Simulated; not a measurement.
# ScTaN2: which arrangement of Sc and Ta?

Theory: DFT PBE, scalar-relativistic, plane waves, PAW. Settings: cutoff 420 eV, Γ-centred meshes spaced at most about 0.3 Å⁻¹, and about 0.25 Å⁻¹ or finer for metals (2π included), Gaussian smearing. No spin polarisation.

Temperature and zero-point effects are left out. Each row is a relaxed arrangement of Sc and Ta on shared sites of the rock salt type. The column n gives the unlike atoms among the 12 nearest shared sites, averaged over those sites; energies count from the lowest row.

```csv
row,space group,source,atoms,n (of 12),V (Å³/atom),gap on mesh (eV),ΔE (meV/atom)
1,R-3m (No. 166),invented,4,6.00,10.95,0,0.0
2,P4/mmm (No. 123),invented,4,8.00,10.88,0,39.7
3,I4_1/amd (No. 141),invented,8,8.00,10.88,0,?
```

The cell of row 3:

```cif
data_structure
_symmetry_space_group_name_H-M 'P 1'
_symmetry_Int_Tables_number 1
_cell_length_a 5.4373
_cell_length_b 5.4373
_cell_length_c 5.4373
_cell_angle_alpha 131.985
_cell_angle_beta 131.985
_cell_angle_gamma 70.252
_cell_volume 87.05
loop_
_atom_site_label
_atom_site_type_symbol
_atom_site_fract_x
_atom_site_fract_y
_atom_site_fract_z
_atom_site_occupancy
Sc1 Sc 0.00000 0.00000 0.00000 1
Sc2 Sc 0.75000 0.25000 0.50000 1
Ta1 Ta 0.25000 0.75000 0.50000 1
Ta2 Ta 0.50000 0.50000 0.00000 1
N1 N 0.75112 0.75112 0.00000 1
N2 N 0.50112 0.00112 0.50000 1
N3 N 0.24888 0.24888 0.00000 1
N4 N 0.99888 0.49888 0.50000 1
```

Question: Estimate the missing energy, and say where the row ranks.

Answer: 14.7 meV/atom, above row 1 and below row 2. The count n alone doesn't order these rows. Rows 2 and 3 share n and still differ by 25.0 meV/atom, so farther pairs, strain or a change of electronic state count too. Row 3: Around Sc lie 6 N at 2.21 Å, 8 Ta at 3.13–3.14 Å and 4 Sc at 3.14 Å; Ta has 6 N at 2.21–2.23 Å, 8 Sc at 3.13–3.14 Å and 4 Ta at 3.14 Å; around N lie 3 Sc at 2.21 Å and 3 Ta at 2.21–2.23 Å.

The k mesh leaves some 4 meV/atom of noise in the energy of each metallic cell. These runs have no spin–orbit coupling, which can matter for Ta. The lowest form computed is outside the table: P6_3/mmc, 123 meV/atom below the lowest row. Only small cells were tried; in real samples the shared sites are often disordered. Some candidate types were left out of the draw beforehand, so a known form may be missing.
